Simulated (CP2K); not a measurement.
The system is MnAu.

```
CELL_PARAMETERS angstrom
6.37745 0.00000 0.00000
0.00000 3.18872 0.00000
0.00000 0.00000 3.30986
ATOMIC_POSITIONS crystal
Au 0.00000 0.00000 0.00000
Au 0.50000 0.00000 0.00000
Mn 0.25000 0.50000 0.50000
Mn 0.75000 0.50000 0.50000
```

The cell comes from a database or a generator and needn't be the stable form of this composition.

Base run:

- Program: CP2K 2026.2
- Functional: LDA
- Potentials or basis: GTH_POTENTIALS Au GTH-PADE-q11, Mn GTH-PADE-q15; DZVP-MOLOPT-SR-GTH basis
- Density cutoff: 6803 eV
- k mesh: 3 × 6 × 6
- Occupations: fermi-dirac, width 0.05 eV
- Spin: collinear spin, zero start
- Starting moments: [0.0, 0.0, 0.0, 0.0] μB

Its results: band gap on the k mesh none (metal or under the smearing width); pressure -26.9 GPa; net moment 0.00 μB per cell.

The run is repeated on the same cell with these changes: spin from collinear spin, zero start to collinear spin, antiferromagnetic start; moments at the start from [0.0, 0.0, 0.0, 0.0] to [0.0, 0.0, 4.0, -4.0]. What comes out?

Band gap on the k mesh none (metal or under the smearing width); pressure -9.8 GPa; net moment 0.00 μB per cell; site moments Au +0.00; Mn +4.21, -4.21 μB.

Caveats: the basis of atomic orbitals isn't converged, which shifts pressures, moduli and gaps.

Run times: of two timed runs behind this (LDA single point; inputs of 4 atoms), the shorter needed 2 min of wall time and the longer 4.2 min, on one thread of Arm Neoverse N1. Launch command: `OMP_NUM_THREADS=1 cp2k.psmp -i mnau_scf.inp -o mnau_scf.out`. The hosts were shared with other jobs.
